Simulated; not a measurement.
## AlH₃O₃: which input changes reach the field gradients?

Cell: a computed structure from the Materials Project (it need not be an observed phase), taken as it stands.

Space group Pnma (No. 62); a = 5.0192, b = 7.0484, c = 5.0339 Å.

```csv
site,Wyckoff,site symmetry,x,y,z
Al,4a,-1,0.0000,0.5000,0.0000
H5,4c,.m.,0.2634,0.2500,0.2938
H9,4b,-1,0.0000,0.0000,0.5000
H13,4c,.m.,0.3486,0.2500,0.8527
O17,4c,.m.,0.4426,0.2500,0.3762
O21,8d,1,0.3383,0.0734,0.8486
```

One atom of each set is listed.

Reference run. Method: Kohn–Sham DFT, PBE, plane waves and PAW, scalar-relativistic, 420 eV cutoff, Γ-centred 5×4×5 k-points, Fermi–Dirac smearing 0.02 eV.

It gives V_zz (10²¹ V/m²) O17 10.17 (η 0.81), H5 3.26 (η 0.09), Al 1.36 (η 0.33), among others. Each of these runs changes the input as listed (caps on SCF iterations aside):

A. kpoints.mp_grid.grid: [5, 4, 5] → [1, 1, 1]
B. scf.algorithm: not typed → direct_min

**Question.** Which of these changes matter for the gradients?

**Answer.** 

| run | O17 V_zz (η) | H5 V_zz (η) | Al V_zz (η) | largest change of a gradient tensor, all atoms | note |
| --- | --- | --- | --- | --- | --- |
| A | 10.08 (0.81) | 3.28 (0.09) | 1.45 (0.47) | 0.78 | converged; mesh coarser than the reference's |
| B | 10.17 (0.81) | 3.26 (0.09) | 1.36 (0.33) | 0.00 | converged |

Run A moves them most, on O21 (V_zz from 2.26 to 2.71). Run A holds the Γ point alone as its k-mesh, so its numbers aren't properties of the crystal.

Timing: 3 timed runs behind this (inputs of 28 atoms) took 2.5 to 65 s of wall time each, on one thread of Arm Neoverse V2. Launch command: `dft run input.yaml --threads 1 --pin off --max-ram 2560MiB --backend cpu --events-out ev --progress --plain --runs-dir out`. The hosts were shared, so the times are rough. The program was a development build.
